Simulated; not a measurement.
All numbers below come from DFT PBE, scalar-relativistic, plane waves, PAW. All cells share a 420 eV cutoff and Γ-centred k meshes spaced at most 0.3 Å⁻¹ (0.19 for metals, 2π included).

All energies are static (0 K, no zero-point motion). The comparison covers the computed candidates alone. For metals, differences of a few meV/atom aren't resolved. Spin–orbit coupling is left out. No run is spin-polarised.

4 distinct structures were compared, and only named types are asked about.

Task: Which is lower for Sb3Rh, the Na3As or the BiF3 (D0_3) structure, and by how much?

Result: The Na3As structure, by 143 meV/atom. It takes 23.9 Å³/atom against 22.6.

Cost: 6 of the runs behind this (PBE cell relaxation) needed 10 s to 2.3 min of wall time each (median 56 s), on 1 to 2 threads of Arm Neoverse V2 or Intel Xeon 6975P-C (Granite Rapids), where recorded. Some shared hosts; development build.
